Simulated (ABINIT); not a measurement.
# LaP (Fm-3m) in ABINIT: notebook

One crystal, LaP, is run at these levels: PBEsol; tasks: relaxation of cell and atoms, single point.

All numbers are computed with ABINIT 10.8.3 (patched build); they aren't measurements. Logs are shortened: lines on timing, memory, paths and dates and some standing lists are left out, and cuts for length are marked. The log counts tension as positive stress, the text compression.

## (1) Starting point

Symmetry: Fm-3m, No. 225, cubic system. Conventional cell: a = 6.025 Å, b = 6.025 Å, c = 6.025 Å, α = 90.00°, β = 90.00°, γ = 90.00°. La (site symmetry m-3m) has 6 P at 3.01 Å as nearest neighbours. P (site symmetry m-3m) is surrounded by 6 La at 3.01 Å.

## (2) Relaxation of cell and atoms, PBEsol

The input, run.abi:

```
pp_dirpath "./"
pseudos "La.upf, P.upf"

acell 3*1.0
rprim
     0.0000000000     5.6927999504     5.6927999504
     5.6927999504     0.0000000000     5.6927999504
     5.6927999504     5.6927999504     0.0000000000
ntypat 2
znucl 57 15
natom 2
typat 1 2
chkprim 0
chksymtnons 0
tolsym 1.0e-6
xred
            0.0            0.0            0.0
            1/2            1/2            1/2

ecut 55.0
ecutsm 0.5

kptopt 1
ngkpt 6 6 6
nshiftk 1
shiftk 0.0 0.0 0.0

ixc -116133

nband 15
occopt 3
tsmear 0.05 eV

nstep 80
tolvrs 1.0e-12

iomode 3
prteig 0
prtebands 0
prtwf 0
prtden 0

ionmov 2
optcell 2
ntime 50
tolmxf 2.0e-5
dilatmx 1.08
```

Potentials or basis: PseudoDojo NC SR PBEsol v0.4.1 standard.

Run with:

```bash
> mpirun --bind-to none -np 4 abinit run.abi > log 2>&1
```

run.abo:

```text
.Version 10.8.3 of ABINIT
 Symmetries : space group Fm -3 m (#225); Bravais cF (face-center cubic)
================================================================================
 Values of the parameters that define the memory need of the present run
     intxc =       0    ionmov =       2      iscf =       7    lmnmax =       8
     lnmax =       8     mgfft =      60  mpssoang =       4    mqgrid =    3001
     natom =       2  nloc_mem =       1    nspden =       1   nspinor =       1
    nsppol =       1      nsym =      48    n1xccc =    2501    ntypat =       2
    occopt =       3   xclevel =       2
       mpw =        9077          nfft =      216000          nkpt =          16
================================================================================
================================================================================

--------------------------------------------------------------------------------
------------- Echo of variables that govern the present computation ------------
--------------------------------------------------------------------------------
 -outvars: echo values of preprocessed input variables --------
            acell      1.0000000000E+00  1.0000000000E+00  1.0000000000E+00 Bohr
              amu      1.38905500E+02  3.09737620E+01
          chkprim           0
      chksymtnons           0
          dilatmx      1.08000000E+00
             ecut      5.50000000E+01 Hartree
           ecutsm      5.00000000E-01 Hartree
           ionmov           2
              ixc     -116133
         kptrlatt        6    0    0      0    6    0      0    0    6
          kptrlen      4.83050094E+01
            natom           2
            nband          15
            ngfft          60      60      60
             nkpt          16
            nstep          80
             nsym          48
            ntime          50
           ntypat           2
           occopt           3
          optcell           2
           prtden           0
        prtebands           0
           prteig           0
            prtwf           0
            rprim      0.0000000000E+00  5.6927999504E+00  5.6927999504E+00
                       5.6927999504E+00  0.0000000000E+00  5.6927999504E+00
                       5.6927999504E+00  5.6927999504E+00  0.0000000000E+00
          spgroup         225
           tolmxf      2.00000000E-05
           tolsym      1.00000000E-06
           tolvrs      1.00000000E-12
           tsmear      1.83746611E-03 Hartree
            typat      1  2
           xangst      0.0000000000E+00  0.0000000000E+00  0.0000000000E+00
                       3.0124999979E+00  3.0124999979E+00  3.0124999979E+00
            xcart      0.0000000000E+00  0.0000000000E+00  0.0000000000E+00
                       5.6927999504E+00  5.6927999504E+00  5.6927999504E+00
             xred      0.0000000000E+00  0.0000000000E+00  0.0000000000E+00
                       5.0000000000E-01  5.0000000000E-01  5.0000000000E-01
            znucl       57.00000   15.00000

================================================================================

 chkinp: Checking input parameters for consistency.

================================================================================
== DATASET  1 ==================================================================

--- !DatasetInfo
iteration_state: {dtset: 1, }
dimensions: {natom: 2, nkpt: 16, mband: 15, nsppol: 1, nspinor: 1, nspden: 1, mpw: 9077, }
cutoff_energies: {ecut:  55.0, pawecutdg:  -1.0, }
electrons: {nelect:   1.60000000E+01, charge:   0.00000000E+00, occopt:   3.00000000E+00, tsmear:   1.83746611E-03, }
meta: {optdriver: 0, ionmov: 2, optcell: 2, iscf: 7, paral_kgb: 0, }
...

 Real(R)+Recip(G) space primitive vectors, cartesian coordinates (Bohr,Bohr^-1):
 R(1)=  0.0000000  5.6928000  5.6928000  G(1)= -0.0878302  0.0878302  0.0878302
 R(2)=  5.6928000  0.0000000  5.6928000  G(2)=  0.0878302 -0.0878302  0.0878302
 R(3)=  5.6928000  5.6928000  0.0000000  G(3)=  0.0878302  0.0878302 -0.0878302
 Unit cell volume ucvol=  3.6898419E+02 bohr^3
 Angles (23,13,12)=  6.00000000E+01  6.00000000E+01  6.00000000E+01 degrees

 getcut: wavevector=  0.0000  0.0000  0.0000  ngfft=  60  60  60
         ecut(hartree)=     64.152   => boxcut(ratio)=   2.06700

--- Pseudopotential description ------------------------------------------------
- pspini: atom type   1  psp file is ./La.upf
  57.00000  11.00000  180301                  znucl, zion, pspdat
12 -116133 3 -1 1812                          pspcod,pspxc,lmax,lloc,mmax
     nproj     2     2     2     2

- pspini: atom type   2  psp file is ./P.upf
  15.00000   5.00000  180301                  znucl, zion, pspdat
12 -116133 2 -1 1298                          pspcod,pspxc,lmax,lloc,mmax
     nproj     2     2     2     0

   5.82360466E+02                                ecore*ucvol(ha*bohr**3)
--------------------------------------------------------------------------------

================================================================================

=== [ionmov= 2] Broyden-Fletcher-Goldfarb-Shanno method (forces)
================================================================================

--- Iteration: ( 1/50) Internal Cycle: (1/1)
--------------------------------------------------------------------------------

---SELF-CONSISTENT-FIELD CONVERGENCE--------------------------------------------

--- !BeginCycle
iteration_state: {dtset: 1, itime: 1, icycle: 1, }
solver: {iscf: 7, nstep: 80, nline: 4, wfoptalg: 0, }
tolerances: {tolvrs: 1.00E-12, }
...

     iter   Etot(hartree)      deltaE(h)  residm     vres2
 ETOT  1  -42.096151537086    -4.210E+01 8.410E-02 4.681E+02
 ETOT  2  -42.138933585049    -4.278E-02 6.749E-02 1.473E+02
 ETOT  3  -42.147014889450    -8.081E-03 7.949E-02 4.016E+00
 ETOT  4  -42.147695409585    -6.805E-04 6.341E-02 7.415E-01
 ETOT  5  -42.147887737599    -1.923E-04 5.719E-02 6.159E-03
 ETOT  6  -42.147951355259    -6.362E-05 2.627E-02 3.631E-02
 ETOT  7  -42.147980114348    -2.876E-05 7.890E-03 8.916E-04
 ETOT  8  -42.147991916783    -1.180E-05 1.699E-02 1.041E-02
 ETOT  9  -42.147997759220    -5.842E-06 2.527E-02 7.531E-04
 ETOT 10  -42.148000376482    -2.617E-06 3.359E-02 1.753E-04
[... 21 lines left out ...]
 ETOT 32  -42.148002781320    -9.237E-13 2.213E-03 3.432E-11
 ETOT 33  -42.148002781319     7.461E-13 4.716E-03 3.318E-08
 ETOT 34  -42.148002781323    -3.453E-12 5.415E-03 9.216E-12
 ETOT 35  -42.148002781321     1.414E-12 8.202E-03 3.009E-10
 ETOT 36  -42.148002781323    -1.812E-12 6.409E-03 2.242E-10
 ETOT 37  -42.148002781325    -1.293E-12 3.172E-03 3.766E-11
 ETOT 38  -42.148002781322     2.160E-12 1.506E-03 1.742E-11
 ETOT 39  -42.148002781325    -2.139E-12 1.304E-03 1.008E-11
 ETOT 40  -42.148002781323     1.378E-12 4.820E-04 1.461E-11
 ETOT 41  -42.148002781323    -1.066E-13 5.338E-04 6.720E-13
[... 374 lines left out ...]
 Cartesian coordinates (xcart) [bohr]
  0.00000000000000E+00  0.00000000000000E+00  0.00000000000000E+00
  5.64875014352444E+00  5.64875014352444E+00  5.64875014352444E+00
 Reduced coordinates (xred)
  0.00000000000000E+00  0.00000000000000E+00  0.00000000000000E+00
  5.00000000000000E-01  5.00000000000000E-01  5.00000000000000E-01
 Cartesian forces (fcart) [Ha/bohr]; max,rms= 0.00000E+00 0.00000E+00 (free atoms)
 -0.00000000000000E+00 -0.00000000000000E+00 -0.00000000000000E+00
 -0.00000000000000E+00 -0.00000000000000E+00 -0.00000000000000E+00
 Gradient of E wrt nuclear positions in reduced coordinates (gred)
  0.00000000000000E+00  0.00000000000000E+00  0.00000000000000E+00
  0.00000000000000E+00  0.00000000000000E+00  0.00000000000000E+00
 Scale of Primitive Cell (acell) [bohr]
  7.98853906342923E+00  7.98853906342923E+00  7.98853906342923E+00
 Real space primitive translations (rprimd) [bohr]
  0.00000000000000E+00  5.64875014352444E+00  5.64875014352444E+00
  5.64875014352444E+00  0.00000000000000E+00  5.64875014352444E+00
  5.64875014352444E+00  5.64875014352444E+00  0.00000000000000E+00
 Unitary Cell Volume (ucvol) [Bohr^3]=  3.60484911692636E+02
 Angles (23,13,12)= [degrees]
  6.00000000000000E+01  6.00000000000000E+01  6.00000000000000E+01
 Lengths [Bohr]
  7.98853906342923E+00  7.98853906342923E+00  7.98853906342923E+00
 Stress tensor in cartesian coordinates (strten) [Ha/bohr^3]
  1.94933068081368E-08  0.00000000000000E+00  0.00000000000000E+00
  0.00000000000000E+00  1.94933068090042E-08  0.00000000000000E+00
  0.00000000000000E+00  0.00000000000000E+00  1.94933068081368E-08
 Total energy (etotal) [Ha]= -4.21482574775978E+01

 Difference of energy with previous step (new-old):
           Absolute (Ha)=-8.43948E-08
           Relative     =-2.00233E-09

 At Broyd/MD step   4, gradients are converged :
  max grad (force/stress) = 1.9493E-06 < tolmxf= 2.0000E-05 ha/bohr (free atoms)

================================================================================

 ----iterations are completed or convergence reached----

 Mean square residual over all n,k,spin=   19.142E-08; max=  16.201E-06
 reduced coordinates (array xred) for    2 atoms
       0.000000000000      0.000000000000      0.000000000000
       0.500000000000      0.500000000000      0.500000000000
 rms dE/dt=  0.0000E+00; max dE/dt=  0.0000E+00; dE/dt below (all hartree)
    1       0.000000000000      0.000000000000      0.000000000000
    2       0.000000000000      0.000000000000      0.000000000000

 cartesian coordinates (angstrom) at end:
    1      0.00000000000000     0.00000000000000     0.00000000000000
    2      2.98918984401028     2.98918984401028     2.98918984401028

 cartesian forces (hartree/bohr) at end:
    1     -0.00000000000000    -0.00000000000000    -0.00000000000000
    2     -0.00000000000000    -0.00000000000000    -0.00000000000000
 frms,max,avg= 0.0000000E+00 0.0000000E+00   0.000E+00  0.000E+00  0.000E+00 h/b

 cartesian forces (eV/Angstrom) at end:
    1     -0.00000000000000    -0.00000000000000    -0.00000000000000
    2     -0.00000000000000    -0.00000000000000    -0.00000000000000
 frms,max,avg= 0.0000000E+00 0.0000000E+00   0.000E+00  0.000E+00  0.000E+00 e/A
 length scales=  7.988539063429  7.988539063429  7.988539063429 bohr
              =  4.227352817907  4.227352817907  4.227352817907 angstroms
 Fermi (or HOMO) energy (hartree) =   0.23972   Average Vxc (hartree)=  -0.37284
 Eigenvalues (hartree) for nkpt=  16  k points:
 kpt#   1, nband= 15, wtk=  0.00463, kpt=  0.0000  0.0000  0.0000 (reduced coord)
  -0.92381   -0.31770   -0.31770   -0.31770   -0.09945    0.24291    0.24291    0.24291
   0.30297    0.30297    0.30297    0.33617    0.33617    0.33817    0.36033
      occupation numbers for kpt#   1
   2.00000    2.00000    2.00000    2.00000    2.00000    0.29864    0.29864    0.29864
   0.00000    0.00000    0.00000    0.00000    0.00000    0.00000    0.00000
 prteigrs : prtvol=0 or 1, do not print more k-points.

--- !EnergyTerms
iteration_state     : {dtset: 1, itime: 4, icycle: 1, }
comment             : Components of total free energy in Hartree
kinetic             :  1.10271760569436E+01
hartree             :  4.10182254766660E+00
xc                  : -1.03979927066130E+01
Ewald energy        : -3.49307572516116E+01
psp_core            :  1.61549193115130E+00
local_psp           : -1.83769660383705E+01
non_local_psp       :  4.81309724057482E+00
internal            : -4.21481282202588E+01
'-kT*entropy'       : -1.29257339033177E-04
total_energy        : -4.21482574775978E+01
total_energy_eV     : -1.14691251381797E+03
band_energy         : -2.80877709296834E+00
...

 Cartesian components of stress tensor (hartree/bohr^3)
  sigma(1 1)=  1.94933068E-08  sigma(3 2)=  0.00000000E+00
  sigma(2 2)=  1.94933068E-08  sigma(3 1)=  0.00000000E+00
  sigma(3 3)=  1.94933068E-08  sigma(2 1)=  0.00000000E+00

-Cartesian components of stress tensor (GPa)         [Pressure= -5.7351E-04 GPa]
- sigma(1 1)=  5.73512887E-04  sigma(3 2)=  0.00000000E+00
- sigma(2 2)=  5.73512887E-04  sigma(3 1)=  0.00000000E+00
- sigma(3 3)=  5.73512887E-04  sigma(2 1)=  0.00000000E+00

== END DATASET(S) ==============================================================
================================================================================

 -outvars: echo values of variables after computation  --------
            acell      7.9885390634E+00  7.9885390634E+00  7.9885390634E+00 Bohr
           etotal     -4.2148257478E+01
            fcart     -0.0000000000E+00 -0.0000000000E+00 -0.0000000000E+00
                      -0.0000000000E+00 -0.0000000000E+00 -0.0000000000E+00
            rprim      0.0000000000E+00  7.0710678119E-01  7.0710678119E-01
                       7.0710678119E-01  0.0000000000E+00  7.0710678119E-01
                       7.0710678119E-01  7.0710678119E-01  0.0000000000E+00
           strten      1.9493306808E-08  1.9493306809E-08  1.9493306808E-08
                       0.0000000000E+00  0.0000000000E+00  0.0000000000E+00
           xangst      0.0000000000E+00  0.0000000000E+00  0.0000000000E+00
                       2.9891898440E+00  2.9891898440E+00  2.9891898440E+00
             xred      0.0000000000E+00  0.0000000000E+00  0.0000000000E+00
                       5.0000000000E-01  5.0000000000E-01  5.0000000000E-01
 Calculation completed.
```

It took 3.1 min on 4 MPI ranks of Intel Xeon 6975P-C (Granite Rapids), shared host; peak memory 0.52 GiB.

Results:

- Free energy: -1146.9125 eV
- Relaxed volume: 26.71 Å³/atom
- Relaxed cell: a = 4.227 Å, b = 4.227 Å, c = 4.227 Å, α = 60.00°, β = 60.00°, γ = 60.00°
- Space group after relaxing (to 0.05 Å): Fm-3m (No. 225)
- Energy gained by relaxing: 3.5 meV/atom
- Ionic steps: 4
- Pressure after relaxing: 0.0 GPa
- Band gap on the k mesh: none (metal or under the smearing width)

Step by step:
```csv
step,energy change (eV),largest force (eV/Å),pressure (GPa),volume (Å³)
1,0.0000,0.0000,-1.73,54.68
2,-0.0028,0.0000,-1.35,54.39
3,-0.0069,0.0000,0.03,53.40
4,-0.0069,0.0000,0.00,53.42
```

Final structure:
```
La P
1.0
     0.00000    2.98919    2.98919
     2.98919    0.00000    2.98919
     2.98919    2.98919    0.00000
La P
1 1
Direct
  0.00000 0.00000 0.00000
  0.50000 0.50000 0.50000
```

## (3) Single point, PBEsol (cell relaxed)

The input, run.abi:

```
pp_dirpath "./"
pseudos "La.upf, P.upf"

acell 3*1.0 Angstrom
rprim
     0.0000000000     2.9891898500     2.9891898500
     2.9891898500     0.0000000000     2.9891898500
     2.9891898500     2.9891898500     0.0000000000
ntypat 2
znucl 57 15
natom 2
typat 1 2
xred
     0.0000000000     0.0000000000     0.0000000000
     0.5000000000     0.5000000000     0.5000000000
chkprim 0
chksymtnons 0
tolsym 1.0e-6

ecut 55.0

kptopt 1
ngkpt 6 6 6
nshiftk 1
shiftk 0.0 0.0 0.0

ixc -116133

nband 15
occopt 3
tsmear 0.05 eV

nstep 100
tolvrs 1.0e-10

iomode 3
prtwf 0
prteig 0
prtebands 0
enunit 2
prtden 1
prtvha 1
prtvclmb 1
prtpot 1
prtelf 1
```

Potentials or basis: PseudoDojo NC SR PBEsol v0.4.1 standard.

Run with:

```bash
> mpirun --bind-to none -np 4 abinit run.abi > log 2>&1
```

It took 47 s on 4 MPI ranks of Intel Xeon 6975P-C (Granite Rapids), shared host; peak memory 0.44 GiB.

Results (log left out):

| Quantity | Value |
| --- | --- |
| Free energy | -1146.9125 eV |
| Pressure | 0.0 GPa |
| Band gap on the k mesh | none (metal or under the smearing width) |
| Valence electrons inside the program's atomic spheres | La 6.05; P 2.76 |

Levels at points of the mesh, in eV from the Fermi level:
```tsv
k point	band 6	band 7	band 8	band 9	band 10	band 11
(0.00, 0.00, 0.00)	0.09	0.09	0.09	1.72	1.72	1.72
(0.50, 0.00, 0.00)	-3.16	-1.74	-1.74	2.50	2.82	2.82
(0.50, 0.50, 0.00)	-0.87	-0.23	-0.10	-0.10	2.98	3.01
```

Spin-orbit coupling is left out, which matters for the levels of La.
